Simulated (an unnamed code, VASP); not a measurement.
## SnTe: VASP beside the unnamed code

```xyz
2
Lattice="3.9047 0.0000 0.0000 0.0000 3.9047 0.0000 0.0000 0.0000 3.9047" Properties=species:S:1:pos:R:3 pbc="T T T"
Te    1.9524    1.9524    1.9524
Sn    0.0000    0.0000    0.0000
```

Measurements of this composition are mostly on another form, of space group No. 225.

Alike in both runs: task relaxation of cell and atoms; functional RPBE; dispersion D3(BJ); k mesh 7 × 7 × 7; occupations fermi-dirac, width 0.05 eV; no spin polarisation.

|  | VASP | unnamed code |
| --- | --- | --- |
| version | VASP 6.6.1 | unnamed code |
| potentials or method | VASP PAW PBE potentials, release 64 (Te, Sn_d) | unnamed-code PAW |
| plane-wave cutoff (eV) | 600 | 420 |
| valence electrons in the cell | 20 | 30 |

|  | VASP | unnamed code | unnamed code less VASP |
| --- | --- | --- | --- |
| gap on the k mesh at the Fermi level, each at its own relaxed structure (eV) | none | none | - |
| relaxed volume (Å³/atom) | 20.91 | 20.91 | -0.001 |
| relaxed cell length with the largest relative difference (Å) | 3.471 | 3.471 | 0.0000 |
| energy change over the relaxation (meV/atom) | -710 | -709 | +1.5 |

A gap of «none» marks a metal or a gap that the smearing closes. The two sets of potentials don't hold the same shells in valence.

Caveats: the volume moved by over 15 %; pairwise dispersion overbinds metals, which lowers pressure and volume; the PAW data sets were made with another functional, which shifts forces and pressure a little (VASP); the plane-wave basis is chosen anew once the cell has moved, so the energies of steps on either side of that aren't comparable (unnamed code); the PAW data sets come from PBE, with cores solved anew for the run's functional, which leaves a small shift of forces and pressure (unnamed code). Spin-orbit coupling is left out, which matters for the levels of Te.

Cost of the runs:

- unnamed code: 4.5 s of wall time on 2 threads of an Arm Neoverse V2, started by `dft run input.yaml --threads 2 --pin off --max-ram 5632MiB --backend cpu --events-out ev --progress --plain --runs-dir out`.

Each time is that of a single run on a host shared with other jobs, which can slow it. The unnamed code's time covers its whole relaxation, of 6 steps. The unnamed code was a development build. These times show the scale of the cost.
